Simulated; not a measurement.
## Ideal shear of a crystal plane in Si

All numbers below come from DFT r2SCAN, scalar-relativistic, plane waves, PAW. Cutoff 500 eV, Γ-centred 8×8×2 k-points, Gaussian smearing of 0.05 eV. No spin polarisation. Energies are free energies at this smearing, counted from the undisturbed cell; pressure is positive in compression.

The starting cell (relaxed at this level; this form isn't the usual structure):

```
CELL_PARAMETERS angstrom
-3.83191 0.00000 0.00000
-1.91595 -3.31853 0.00000
0.00000 0.00000 12.68364
ATOMIC_POSITIONS crystal
Si 0.33333 0.33333 0.90655
Si 0.33333 0.33333 0.40655
Si 0.66667 0.66667 0.15655
Si 0.66667 0.66667 0.65655
Si 0.33333 0.33333 0.09345
Si 0.33333 0.33333 0.59345
Si 0.66667 0.66667 0.34345
Si 0.66667 0.66667 0.84345
```

The cut lies on the cell's a–b face, a (0 0 1) plane (indices in the standard cell, whose axes needn't be the Cartesian ones shown) of area 12.72 Å², between layers 2.37 Å apart. Vector c is tilted by f times 1·a + 1·b (length 6.637 Å) with the atoms' Cartesian places fixed: one unrelaxed fault a cell. The traction is dγ/du, the slope of γ against the slip u in Å. Some rows repeat others by symmetry and weren't run.

```
     f  γ (mJ/m²) traction (GPa)
0.0000          0             0.0
0.0833        205             7.8
0.1667        888            16.4
0.2500       1829            14.4
0.3333       2240             0.0
0.4167       2064            -3.9
0.5000       1952             0.2
0.5833       2064             3.9
0.6667       2240             0.0
0.7500       1829           -14.4
0.8333        888           -16.4
0.9167        205            -7.8
```

**Question.** Read off the first barrier and the stress needed to climb it, and compare with Frenkel's sinusoid.

**Answer.** The first sampled maximum lies at f = 0.333, a slip of 2.21 Å, with γ ≈ 2240 mJ/m², which stands in for the unstable fault energy γ_us, and the steepest sampled slope before it is 16.4 GPa. A sinusoid γ = γ_us sin²(πu/λ) with its maximum there has λ = 4.42 Å and a largest slope πγ_us/λ = 15.9 GPa (1 mJ/m² per Å = 0.01 GPa). The stand-in is too high: a rotation axis of order three or more passes through this point, so the curvature is the same in every direction of the plane and the point is a peak of the γ-surface, which slip goes round.

**Question.** Is there a metastable fault on this line?

**Answer.** The samples dip to a local minimum of 1952 mJ/m² at f = 0.500. It lies off the rotation axes, between two maxima that lie on them, so it is most likely the pass between two peaks of the γ-surface: a saddle for slip across the line, a better estimate of γ_us, and no metastable fault.

The cut is rigid; relaxing the faces lowers these energies and usually the stresses.

The gap closes along the scan, which can put kinks into the curve.

Cost: 7 runs of about 0.96 core-minutes in all, on AMD EPYC 9R45 (Zen 5) (shared hosts).